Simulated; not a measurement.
# Ni: stiffness from a series of strains

```xyz
1
Lattice="0.0000 1.7679 1.7679 1.7679 0.0000 1.7679 1.7679 1.7679 0.0000" Properties=species:S:1:pos:R:3 pbc="T T T"
Ni    0.0000    0.0000    0.0000
```

The geometry is COD entry 2100640, unchecked; take it as a test cell.

All numbers below come from DFT, PBE, all-electron LAPW, scalar-relativistic.

Sampling and basis: a Γ-centred 20×20×20 k mesh, Fermi–Dirac smearing of 0.05 eV, basis error target 0.25 meV/atom, spin-polarised from start moments Ni 1.5 μB.

The strain is applied along the Cartesian axes of the cell as listed (the other components stay zero). Fractional coordinates are held (clamped ions).

σ is the change of stress from the unstrained cell, whose pressure is -2.83 GPa (positive in compression); in σ tension is positive, so slopes are stress–strain coefficients at that pressure. In a metal the k mesh adds noise.

Only quantities that a quadratic follows smoothly over the whole series are listed; rougher ones are left out.

```tsv
εzz	σzz (GPa)	σxx (GPa)
-0.0300	-8.54	-4.97
-0.0100	-2.69	-1.53
0.0000	0.00	0.00
0.0100	2.57	1.41
0.0200	5.03	2.69
0.0300	7.36	3.87
```

Q: Fit the series and read off the stiffness at zero strain.

A: Least-squares fits y = p0 + p1 x + p2 x² to the rows give σzz (GPa): p1 = 265, p2 = -660; σxx (GPa): p1 = 147, p2 = -610. So C11 = 265 GPa and C12 = 147 GPa, which gives B = (C11 + 2 C12)/3 = 186 GPa.

Q: One run, at εzz = -0.0200, is withheld. Predict its row.

A: The fits give -5.56, -3.19; the run gave -5.53, -3.19.

Run times: 7 timed runs behind this took 67 s to 2.2 min of wall time each (median 2.1 min), on one thread of Arm Neoverse V2 (where recorded). Launch command: `dft run input.yaml --threads 1 --pin off --max-ram 3072MiB --backend cpu --events-out ev --progress --plain --runs-dir out`. Some hosts were shared, so the times are rough. The program was a development build.
